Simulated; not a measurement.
Input file:

```yaml
crystal:
  lattice:
    - [1.5264594454, -2.2821775765, 0.0]
    - [1.5264594454, 2.2821775765, 0.0]
    - [0.0, 0.0, 8.3629573577]
  atoms:
    - { symbol: Zn, position: [0.5759489363, 0.5759489363, 0.7556160493] }
    - { symbol: Zn, position: [-0.0364274829, -0.0364274829, 0.5] }
    - { symbol: Zn, position: [0.5759489363, 0.5759489363, 0.2443839507] }
    - { symbol: Cu, position: [-0.1154703896, -0.1154703896, 0.0] }
basis:
  ecutwfc: 420
kpoints:
  mp_grid: { grid: [16, 16, 6] }
hamiltonian:
  xc: pbesol
scf:
  occupations: { method: gaussian, width: 0.1 }
output:
  forces: true
  stress: true
  eigenvalues: true
```

Run as
```bash
dft run input.yaml --threads 1 --pin off --max-ram 1331MiB --backend cpu --events-out ev --progress --plain --runs-dir out
```

All numbers below come from DFT PBEsol, scalar-relativistic, plane waves, PAW.

From the run's log, abridged (iterations and final results):

```
SCF iter   1: F=—  HF=-16430.706563 eV  |F-HF|=—  |Δ(HF+E_count)|=         —  Δρ=9.56e-3  dr2=3.37e-2  ethr=1.77e-3  ⟨swp⟩=6.1  Hψ=38364  notcnv=0
SCF iter   2: F=—  HF=-16430.699973 eV  |F-HF|=—  |Δ(HF+E_count)|=   6.59e-3  Δρ=1.36e-3  dr2=8.14e-3  ethr=6.13e-5  ⟨swp⟩=2.9  Hψ=20836  notcnv=0  defer=86
SCF iter   3: F=—  HF=-16430.699228 eV  |F-HF|=—  |Δ(HF+E_count)|=   7.45e-4  Δρ=1.35e-3  dr2=4.85e-3  ethr=1.48e-5  ⟨swp⟩=1.0  Hψ=9333  notcnv=0  defer=86
SCF iter   4: F=—  HF=-16430.698653 eV  |F-HF|=—  |Δ(HF+E_count)|=   5.75e-4  Δρ=6.26e-4  dr2=1.24e-3  ethr=8.83e-6  ⟨swp⟩=1.3  Hψ=9418  notcnv=0  defer=86
SCF iter   5: F=—  HF=-16430.698468 eV  |F-HF|=—  |Δ(HF+E_count)|=   1.85e-4  Δρ=4.57e-4  dr2=4.04e-4  ethr=2.26e-6  ⟨swp⟩=2.2  Hψ=15574  notcnv=0  defer=86
SCF iter   6: F=—  HF=-16430.698409 eV  |F-HF|=—  |Δ(HF+E_count)|=   5.90e-5  Δρ=8.40e-5  dr2=1.27e-5  ethr=7.34e-7  ⟨swp⟩=1.4  Hψ=9488  notcnv=0  defer=86
SCF iter   7: F=—  HF=-16430.698409 eV  |F-HF|=—  |Δ(HF+E_count)|=   1.20e-7  Δρ=2.87e-5  dr2=4.42e-7  ethr=2.31e-8  ⟨swp⟩=2.8  Hψ=17142  notcnv=0  defer=86
SCF iter   8: F=-16430.698409 eV  HF=-16430.698409 eV  |F-HF|=5.13e-8  |Δ(HF+E_count)|=   5.80e-9  Δρ=9.76e-6  dr2=6.26e-8  ethr=1.82e-10  ⟨swp⟩=8.1  Hψ=46481  notcnv=0
SCF 1 converged in 8 iterations: F = -16430.698409 eV  dr2 = 6.26e-8
SCF converged after 8 iterations
Free energy (F): -16430.698409 eV
Harris-Foulkes:  -16430.698409 eV  (|F-HF|=5.13e-8)
Internal energy: -16430.692598 eV  (E = F + TS)
E sigma→0 (E₀):  -16430.695503 eV
Entropy (-TS):   -0.005811 eV (-1.453 meV/atom)
Fermi energy:    11.888643 eV
--- Per-component energies (eV) ---
  E_band       = -280.074897
  E_kinetic    = 693.817677
  E_local      = -9808.854831  (includes V_loc(G=0)·N_el)
  E_nonlocal   = 2230.189387
  E_hartree    = 4253.013002
  E_xc         = -497.334113
  E_vxc        = -274.355685  (∫ρ·V_xc dr)
  E_paw        = -6992.204316  (= ΣΔE_a)
  E_vpaw       = -1626.890506  (= ΣTr[D̂ρ^β])
  E_aug_tail   = -0.000805  (compensation charges beyond the density's cutoff)
  E_ewald      = -6311.916867
  E_core_change = 2.598267  (= ΣΔE_core)
  E_smearing   = -0.005811  (= −TS)
--- Forces (eV/Å), atoms counted from 1 ---
  atom   1  Zn    -1.05639310     0.00000000    -0.41121016
  atom   2  Zn     0.56986002     0.00000000     0.00000000
  atom   3  Zn    -1.05639310     0.00000000     0.41121016
  atom   4  Cu     1.54285427     0.00000000     0.00000000
--- Stress (GPa, compression-positive) ---
       -6.687506       0.000000       0.000000
        0.000000      -9.723135       0.000000
        0.000000       0.000000       9.166701
  P = ⅓ Tr σ = -2.4146 GPa (-24.146 kbar)
--- Band table (eV; the first three rows and the last of 292) ---
  k-point 0: bands = ["-100.6344", "-58.2974", "-58.1068", "-58.0653", "1.5762", "3.3128", "3.4476", "3.9233", "3.9311", "4.0747", "4.0775", "4.1529", "4.3174", "4.4033", "4.4450", "4.5148", "4.5318", "4.5367", "4.6748", "4.7065", "4.8397", "4.9102", "8.0805", "8.6325", "9.1170", "9.2430", "9.3204", "10.1631", "12.9833", "22.4146", "22.7037", "24.1471", "25.4149"]
  k-point 1: bands = ["-100.6344", "-58.2975", "-58.1068", "-58.0653", "1.6271", "3.1027", "3.4800", "3.8998", "3.9231", "4.0028", "4.0786", "4.1518", "4.2171", "4.4135", "4.5149", "4.5274", "4.5366", "4.5976", "4.6761", "4.7055", "4.8346", "5.2609", "8.0292", "8.6325", "9.0831", "9.2430", "9.3204", "9.6926", "13.6573", "20.5336", "24.0953", "24.7072", "25.4396"]
  k-point 2: bands = ["-100.6344", "-58.2974", "-58.1068", "-58.0653", "1.7603", "2.7411", "3.4937", "3.8488", "3.9229", "3.9754", "4.0808", "4.1496", "4.1978", "4.4249", "4.5220", "4.5339", "4.5365", "4.6259", "4.6789", "4.7031", "4.8193", "6.0452", "7.7355", "8.6325", "8.7880", "9.2428", "9.2611", "9.3204", "15.0308", "18.6281", "24.1370", "25.4959", "25.5825"]
  k-point 291: bands = ["-100.6313", "-58.2936", "-58.1187", "-58.0966", "3.5105", "3.5763", "3.6208", "3.7332", "3.9297", "3.9858", "4.1884", "4.2915", "4.4571", "4.4981", "4.7778", "4.8121", "4.8548", "4.9413", "4.9459", "7.9134", "7.9273", "8.7188", "8.8856", "9.8285", "10.0292", "10.2122", "10.5135", "11.9502", "14.3967", "14.6738", "14.6832", "15.4021", "17.5925"]
```

The calculation finished and met its thresholds.

The PBEsol single point behind this (4 atoms in its input) took 93 s of wall time on one thread (processor not recorded). The program was a development build.
